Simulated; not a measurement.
# TiIN: reading a single point

```
N Ti I
1.0
     3.96391    0.00000    0.00000
     0.00000    3.53543    0.00000
     0.00000    0.00000    9.00706
N Ti I
2 2 2
Direct
  0.00000 0.00000 0.97000
  0.50000 0.50000 0.03000
  0.00000 0.50000 0.08000
  0.50000 0.00000 0.92000
  0.00000 0.00000 0.31500
  0.50000 0.50000 0.68500
```

The numbers come from plane-wave PAW DFT: PBE, with U_eff = 3.67 eV on Ti d, V = 0.89 eV between Ti d and N p within 2.432 Å (all-electron-ortho-atomic projectors), collinear spin, 420 eV, 6×6×3 Γ-centred k points, fermi-dirac occupations (width 0.0225 eV). Nothing was relaxed.

The state carries no moments; the state need not be the lowest.

Task: Where is the largest force?

Result: The largest is on I5 (and as large on other atoms): 0.87 eV/Å, components (0.00, 0.00, 0.87). It makes 140° with the line to a nearest neighbour, Ti3 at 2.76 Å, pointing away from it.

Task: Describe some of the short contacts.

Result: N–Ti at 2.03 Å: least valence density 0.69 e/Å³ and ELF 0.31 there. I–Ti at 2.76 Å: least valence density 0.33 e/Å³ and ELF 0.28 there. I–N at 3.11 Å: least valence density 0.18 e/Å³ and ELF 0.17 there, a closed-shell (ionic or weak) contact. These are pseudo-fields; inside the PAW spheres they differ from the all-electron ones.

Task: What is the band gap?

Result: The gap is 0.67 eV, direct at the points sampled. A semilocal functional usually gives too small a gap.

Task: Is the cell too large or too small?

Result: The pressure is 3.9 GPa (compression positive), so with the atoms held at these fractions the cell would first expand; the forces are large, so a full relaxation may end otherwise. The principal stresses 0.9, 4.1, 6.7 GPa differ, so its shape would change too.

Task: How is the charge shared?

Result: Bader charges in e: Ti +1.99, I -0.49, N -1.50. In the mean Ti gives up most and N takes most.

Task: What is the character of the valence top and the conduction bottom?

Result: Within 0.7 eV of the edges, the states project mainly on I p (82 %) below the gap and on Ti d (89 %) above it.

Origin: a database entry at a rescaled volume. Caveats: the input typed no starting moments; no spin-orbit coupling, which can shift this gap by tenths of an eV.

Cost: the run behind this (6 atoms in its input) took 62 s (wall time) on one thread (processor not recorded). Launch command: `dft run input.yaml --threads 1 --pin off --max-ram 2560MiB --backend cpu --events-out ev --progress --plain --runs-dir out`. The program was a development build.
